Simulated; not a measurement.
Cell and atoms are relaxed with the symmetry kept. Start:

```
In Ga As
1.0
     2.08169    1.20186    6.82671
    -2.08169    1.20186    6.82671
     0.00000   -2.40373    6.82671
In Ga As
1 1 2
Direct
  0.62445 0.62445 0.62445
  0.12483 0.12483 0.12483
  0.00533 0.00533 0.00533
  0.49540 0.49540 0.49540
```

Level of theory: DFT r2SCAN, scalar-relativistic, plane waves, PAW.

Plane waves to 500 eV, a k mesh through Γ of 12×12×12 on the computed 4-atom cell and Gaussian smearing (0.01 eV); no spin polarisation.

Problem. What does it relax to?

Solution. The volume doesn't move by more than 0.01 Å³/atom to 25.62 Å³/atom, and the energy changes by under 0.1 meV/atom. Final structure:
```yaml
crystal:
  lattice:
    - [2.08169, 1.20186, 6.82671]
    - [-2.08169, 1.20186, 6.82671]
    - [0.00000, -2.40373, 6.82671]
  atoms:
    - { symbol: In, position: [0.62445, 0.62445, 0.62445] }
    - { symbol: Ga, position: [0.12483, 0.12483, 0.12483] }
    - { symbol: As, position: [0.00533, 0.00533, 0.00533] }
    - { symbol: As, position: [0.49540, 0.49540, 0.49540] }
```

A run of the r2SCAN cell relaxation behind this (4 atoms in its input) took 2.7 min (wall time) on one thread of Intel Xeon 6975P-C (Granite Rapids), with a peak memory of 1.1 GiB. The host was shared, so the time is rough. The program was a development build.
